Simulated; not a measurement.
ZrB:

```
Zr B
1.0
     0.00000    2.32500    2.32500
     2.32500    0.00000    2.32500
     2.32500    2.32500    0.00000
Zr B
1 1
Direct
  0.00000 0.00000 0.00000
  0.50000 0.50000 0.50000
```

Base run:

* Program: an electronic-structure code
* Functional: PBEsol
* Potentials or basis: all-electron LAPW, non-relativistic
* Cutoff: 246 eV (chosen from the basis error)
* Basis error allowed: 0.001 eV/atom
* k mesh: 10 × 10 × 10
* Occupations: fermi-dirac, width 0.05 eV
* Spin: no spin polarisation

Its results: pressure 30.4 GPa.

Question: The run is repeated on the same cell with these changes: potentials or basis from all-electron LAPW, non-relativistic to all-electron LAPW, scalar-relativistic; k mesh from 10 × 10 × 10 to 8 × 8 × 8. What comes out?

Answer: Pressure 29.6 GPa.

Caveats: the pressure on the cell as given is tens of GPa; relativity is left out, which matters for the heavier elements (some runs); the k mesh is thin for a metal, which can move the energy by tens of meV per atom (some runs).

Timing: of two timed runs behind this (PBEsol band structure; inputs of 2 atoms), the shorter needed 7.7 s of wall time and the longer 9.7 s, on one thread of Arm Neoverse V2. The hosts were shared with other jobs. The program was a development build.
